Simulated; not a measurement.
Start of a relaxation, 1 CH2F2 a cell, upright, over a hollow Ga-Ga-As site (GaAs, F-43m (No. 216), (1 1 0) face):

```
CELL_PARAMETERS angstrom
8.02671 0.00000 0.00000
0.00000 5.67574 0.00000
0.00000 0.00000 26.27603
ATOMIC_POSITIONS crystal
Ga 0.25000 0.50000 0.30446
Ga 0.75000 0.50000 0.30446
As 0.50000 0.25000 0.30446
As 0.00000 0.25000 0.30446
Ga 0.50000 0.00000 0.38083
Ga 0.00000 0.00000 0.38083
As 0.75000 0.75000 0.38083
As 0.25000 0.75000 0.38083
Ga 0.75000 0.50485 0.46196
Ga 0.25000 0.50485 0.46196
As 0.00000 0.25545 0.45779
As 0.50000 0.25545 0.45779
Ga 0.00000 0.93837 0.51945
Ga 0.50000 0.93837 0.51945
As 0.25000 0.72216 0.54397
As 0.75000 0.72216 0.54397
F 0.75000 0.19963 0.65685
C 0.78469 0.33133 0.61392
F 0.75000 0.19963 0.57100
H 0.91829 0.38138 0.61392
H 0.70678 0.49278 0.61392
```

All numbers below come from DFT PBE+D3(BJ), scalar-relativistic, plane waves, PAW. Plane waves to 420 eV, a k mesh through Γ of 2×3×1 on the computed 21-atom cell and Gaussian smearing (0.05 eV); no spin polarisation. The cell repeats along c with a dipole correction in the vacuum.

Atoms 1, 2, 3, 4, 5, 6, 7, 8 (counted from 1) are held. The cell is fixed. Force threshold 0.04 eV/Å.

**Question.** Where does it end?

**Answer.** The energy falls by 0.704 eV in 20 steps, to:

```yaml
crystal:
  lattice:
    - [8.02671, 0.00000, 0.00000]
    - [0.00000, 5.67574, 0.00000]
    - [0.00000, 0.00000, 26.27603]
  atoms:
    - { symbol: Ga, position: [0.25000, 0.50000, 0.30446] }
    - { symbol: Ga, position: [0.75000, 0.50000, 0.30446] }
    - { symbol: As, position: [0.50000, 0.25000, 0.30446] }
    - { symbol: As, position: [0.00000, 0.25000, 0.30446] }
    - { symbol: Ga, position: [0.50000, 0.00000, 0.38083] }
    - { symbol: Ga, position: [0.00000, 0.00000, 0.38083] }
    - { symbol: As, position: [0.75000, 0.75000, 0.38083] }
    - { symbol: As, position: [0.25000, 0.75000, 0.38083] }
    - { symbol: Ga, position: [0.75024, 0.50583, 0.46194] }
    - { symbol: Ga, position: [0.25003, 0.50531, 0.46185] }
    - { symbol: As, position: [0.00003, 0.25646, 0.45758] }
    - { symbol: As, position: [0.50029, 0.25696, 0.45742] }
    - { symbol: Ga, position: [0.00043, 0.94440, 0.52048] }
    - { symbol: Ga, position: [0.50060, 0.94153, 0.51917] }
    - { symbol: As, position: [0.25121, 0.72516, 0.54320] }
    - { symbol: As, position: [0.74992, 0.72508, 0.54344] }
    - { symbol: F, position: [0.02531, 0.31326, 0.69168] }
    - { symbol: C, position: [0.98698, 0.35921, 0.64214] }
    - { symbol: F, position: [0.00678, 0.15012, 0.61500] }
    - { symbol: H, position: [0.07534, 0.48867, 0.62655] }
    - { symbol: H, position: [0.85585, 0.41257, 0.63901] }
```

The end is the local minimum or symmetric point that this start leads to. The slab is only 6.0 Å thick, so the energy isn't converged with thickness.

Cost: 1 run of about 25 core-minutes, on Intel Xeon Platinum 8375C (Ice Lake) (shared hosts).